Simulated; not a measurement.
Crystal: ZrSnTe.

```
Te Sn Zr
1.0
     4.09708    0.00000    0.00000
     0.00000    4.09708    0.00000
     0.00000    0.00000    8.78584
Te Sn Zr
2 2 2
Direct
  0.00000 0.50000 0.38059
  0.50000 0.00000 0.61941
  0.50000 0.50000 0.00000
  0.00000 0.00000 0.00000
  0.00000 0.50000 0.73643
  0.50000 0.00000 0.26357
```

The cell comes from a database or a generator and needn't be the stable form of this composition.

```yaml
Program: an electronic-structure code
Task: single point
Functional: PBEsol
Potentials_or_basis: all-electron LAPW, scalar-relativistic
Cutoff: 236 eV (chosen from the basis error)
Basis_error_allowed: 0.001 eV/atom
k_mesh: 7 × 7 × 3
Occupations: fermi-dirac, width 0.05 eV
Spin: no spin polarisation
```

On this cell: pressure -3.2 GPa; largest force 0.050 eV/Å; band gap on the k mesh 0.08 eV, indirect (least direct gap 0.40 eV).

The same run follows on a disturbed copy (atoms moved at random, drawn with an rms of 0.05 Å):

```xyz
6
Lattice="4.0971 0.0000 0.0000 0.0000 4.0971 0.0000 0.0000 0.0000 8.7858" Properties=species:S:1:pos:R:3 pbc="T T T"
Te    0.0518    2.0204    3.3402
Te    2.0644    0.0023    5.4633
Sn    2.0504    2.0631   -0.0074
Sn    0.0475    0.0179    0.0225
Zr   -0.0424    2.0292    6.4278
Zr    2.0384    0.0530    2.3640
```

**Question.** What does the disturbed cell give?

**Answer.** The energy moves by +10.7 meV/atom; pressure -3.1 GPa; largest force 0.633 eV/Å; band gap on the k mesh none (metal or under the smearing width).

Forces on the atoms (eV/Å):
```
Te  -0.288  0.323  0.187
Te  -0.128 -0.109 -0.225
Sn   0.198  0.088  0.036
Sn  -0.389 -0.090 -0.086
Zr   0.292  0.141  0.506
Zr   0.316 -0.354 -0.418
```

Stress tensor (GPa, compression positive):
```
-2.85 -0.10  0.00
-0.10 -2.94 -0.12
 0.00 -0.12 -3.52
```

Caveats: spin-orbit coupling is left out, which moves the levels of the heavy elements (some runs); an odd mesh through Γ misses points on the zone boundary, where band edges often lie (some runs).

Cost: of two timed runs behind this (PBEsol single point; inputs of 6 atoms), the shorter took 16 s of wall time and the longer 2 min, on 4 threads of Arm Neoverse V2. Launch command: `dft run input.yaml --threads 4 --pin off --max-ram 12288MiB --backend cpu --events-out ev --progress --plain --runs-dir out`. The hosts were shared, so the times are rough. The program was a development build.
